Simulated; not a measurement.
Telling polymorphs of Li₄B₂O₅ apart by O-17

All values are calculated (DFT, PBE, plane waves and PAW, scalar-relativistic, 420 eV cutoff), not measured. Q(O-17) = -25.58 mb, I = 5/2. The cells come from the Materials Project (computed, not necessarily observed phases), with the atoms as given. Forces reach 0.3 eV/Å in them. Spin–orbit coupling is left out.

**Question.** Rank the structures by their largest O-17 |C_Q|, smallest first.
A.
Li4B2O5
Space group P-1 (No. 2); a = 4.8790, b = 7.0213, c = 7.0650 Å, α = 60.47°, β = 70.17°, γ = 75.04°.

```csv
site,Wyckoff,site symmetry,x,y,z
Li1,2i,1,0.9730,0.4245,0.2050
Li2,2i,1,0.5031,0.6900,0.9722
Li3,2i,1,0.7900,0.3366,0.6561
Li4,2i,1,0.0293,0.0306,0.3064
B9,2i,1,0.1115,0.1427,0.9186
B10,2i,1,0.5489,0.7244,0.5305
O13,2i,1,0.7354,0.1954,0.4851
O14,2i,1,0.7875,0.7507,0.3390
O15,2i,1,0.1296,0.2764,0.0097
O16,2i,1,0.6266,0.5923,0.7329
O17,2i,1,0.7927,0.0982,0.9626
```
B.
Li4B2O5
Space group C2/c (No. 15); a = 9.6597, b = 7.1785, c = 6.0571 Å, β = 108.83°.

| site | Wyckoff | site symmetry | x | y | z |
| --- | --- | --- | --- | --- | --- |
| Li1 | 8f | 1 | 0.3686 | 0.6968 | 0.2352 |
| Li2 | 8f | 1 | 0.3661 | 0.0241 | 0.0327 |
| B | 8f | 1 | 0.4040 | 0.3487 | 0.3412 |
| O13 | 8f | 1 | 0.2363 | 0.9115 | 0.2151 |
| O15 | 8f | 1 | 0.4639 | 0.2007 | 0.4810 |
| O16 | 4e | 2 | 0.5000 | 0.4546 | 0.2500 |

**Answer.** B (5.01 MHz), A (5.87 MHz).

Run times: of two timed runs behind this (inputs of 22 atoms), the shorter took 15 s of wall time and the longer 47 s, on one thread of Intel Xeon 6975P-C (Granite Rapids) or Intel Xeon Platinum 8259CL (Skylake/Cascade Lake). Launch command: `dft run input.yaml --threads 1 --pin off --max-ram 2560MiB --backend cpu --events-out ev --progress --plain --runs-dir out`. The hosts were shared with other jobs. The program was a development build.
